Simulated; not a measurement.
Below is the output of a Python script on the program's Python interface that makes a band structure of SrBi3, space group Pm-3m. Write a script that gives it. Level of theory: PBE, PAW, cutoff 470 eV, 5×5×5 k-points, Fermi-Dirac smearing of 0.1 eV.

```xyz
4
Lattice="5.0522 0.0000 0.0000 0.0000 5.0522 0.0000 0.0000 0.0000 5.0522" Properties=species:S:1:pos:R:3 pbc="T T T"
Sr    0.0000    0.0000    0.0000
Bi    2.5261    2.5261    0.0000
Bi    2.5261    0.0000    2.5261
Bi    0.0000    2.5261    2.5261
```

`python bands_srbi3.py` gives:
```text
SrBi3: -40735.692573 eV = -2994.018208 Ry = -1497.009104 Ha
Fermi level 10.6716 eV, 10 k-points, 48 symmetry operations
grid (36, 36, 36) electrons 55.0
planar average along grid axis 2 (e/A^3):
[0.7213 0.6346 0.4057 0.2034 0.1351 0.1458 0.2295 0.473  0.786  0.9294
 0.786  0.473  0.2295 0.1458 0.1351 0.2034 0.4057 0.6346]
elf.npy          (36, 36, 36)     min     0.0071  mean     0.3101  max     0.8646
rho.npy          (36, 36, 36)     min     0.0434  mean     0.4265  max     8.2088
v_es.npy         (36, 36, 36)     min  -174.9999  mean     3.7785  max    14.1974
v_tot.npy        (36, 36, 36)     min  -208.7776  mean    -5.9463  max     8.0619
band 26: -3.593 to 0.466 eV
band 27: -1.232 to 1.428 eV
band 28: -0.965 to 3.363 eV
band 29: -0.848 to 3.363 eV
```

The script that was run (others could print the same):

Script `bands_srbi3.py`:
```python
"""Band structure of SrBi3."""

from pathlib import Path
import sys
import warnings

import dft as az
import matplotlib.pyplot as plt
import numpy as np


def main() -> None:
    warnings.simplefilter("ignore", az.DeckWarning)

    lattice = az.Lattice.of(
        [5.05221907, 0.0, 0.0],
        [0.0, 5.05221907, 0.0],
        [0.0, 0.0, 5.05221907],
    )
    sites = [
        ("Sr", [0.0, 0.0, 0.0]),
        ("Bi", [0.5, 0.5, 0.0]),
        ("Bi", [0.5, 0.0, 0.5]),
        ("Bi", [0.0, 0.5, 0.5]),
    ]
    cell = az.Crystal(lattice=lattice)
    for symbol, position in sites:
        cell = cell.atom(symbol, position)

    # the path, as fractions of this cell reciprocal vectors
    path = [
        ("G", (0.0, 0.0, 0.0)),
        ("X", (0.0, 0.5, 0.0)),
        ("M", (0.5, 0.5, 0.0)),
        ("G", (0.0, 0.0, 0.0)),
        ("R", (0.5, 0.5, 0.5)),
    ]
    base = (
        cell.calculation()
        .functional("pbe")
        .basis(470)
        .pseudopotentials("paw")
        .occupations("fermi_dirac")
        .kpoints(length=24)
        .band_structure([point for _, point in path], intervals=4)
        .density()
        .potential()
        .electron_localization_function()
        .output_files(volumetric_format="npy")
    )
    try:
        result = base.run(threads=1, backend="cpu")
    except az.NonConvergedError as error:
        sys.exit(f"no convergence: {error}")
    except az.RefusalError as error:
        sys.exit(f"input refused: {error}")
    report = result.report

    energy = report["free_energy_ev"]
    print("SrBi3: {:.6f} eV = {:.6f} Ry = {:.6f} Ha".format(energy, energy / 13.605693, energy / 27.211386))
    print("Fermi level {:.4f} eV, {} k-points, {} symmetry operations".format(report["fermi_energy_ev"], report["n_kpoints"], report["n_symmetry_ops"]))

    rho = result.density()
    total = sum(ch.density_e_per_ang3 for ch in rho.channels[:2]) if len(rho.channels) < 3 else rho.channels[0].density_e_per_ang3
    print("grid", rho.dims, "electrons", round(float(total.mean() * rho.cell_volume_ang3), 4))
    profile = total.mean(axis=(0, 1))
    print("planar average along grid axis 2 (e/A^3):")
    print(np.array2string(profile[:: max(len(profile) // 16, 1)], precision=4))

    folder = Path(result.write_results("fields"))
    for name in sorted(p.name for p in folder.glob("*.npy")):
        field = np.load(folder / name)
        print(f"{name:16s} {str(field.shape):16s} min {field.min():10.4f}  mean {field.mean():10.4f}  max {field.max():10.4f}")

    bands = result.band_structure()
    fermi = bands.fermi_energy_ev
    reciprocal = 2 * np.pi * np.linalg.inv(result.lattice.cell_ang).T
    steps = np.linalg.norm(np.diff(bands.kpoints_frac @ reciprocal, axis=0), axis=1)
    distance = np.concatenate([[0], np.cumsum(steps)])
    fig, ax = plt.subplots(figsize=(5, 4))
    for channel, colour in zip(bands.channels, ("C0", "C3")):
        ax.plot(distance, channel.eigenvalues_ev - fermi, colour, lw=1)
    ax.set_xticks(distance[::4], [label for label, _ in path])
    ax.set(ylim=(-8, 8), ylabel="E - E_F (eV)", xlim=(0, distance[-1]))
    ax.grid(axis="x")
    fig.savefig("bands.png", dpi=100)
    first = bands.channels[0].eigenvalues_ev - fermi
    near = np.argsort(np.abs(first.mean(axis=0)))[:4]
    for band in sorted(near):
        print(f"band {band + 1}: {first[:, band].min():.3f} to {first[:, band].max():.3f} eV")


if __name__ == "__main__":
    main()
```

Absolute energies stand on the zero of these potentials, so only differences at equal settings mean something. A total without «per atom» is that of the cell as typed. The computed bands are complete only to about 2.7 eV above the Fermi level. The mesh is modest for a metal, so energies can be off by several to tens of meV an atom and pressures by half a GPa or more; differences at equal mesh fare better. The zero of the levels is a convention of the potentials, so an absolute Fermi energy is no work function. Densities and potentials on the grid are those of the valence electrons, and inside the cores they hang on the potentials used. This cell is a computed structure, which may not be the phase found in nature. Levels are Kohn-Sham eigenvalues on this mesh, without spin-orbit coupling. Cost: of the order of 6 core-seconds.

(Lines on the test bed's own set-up are left out of the output.)
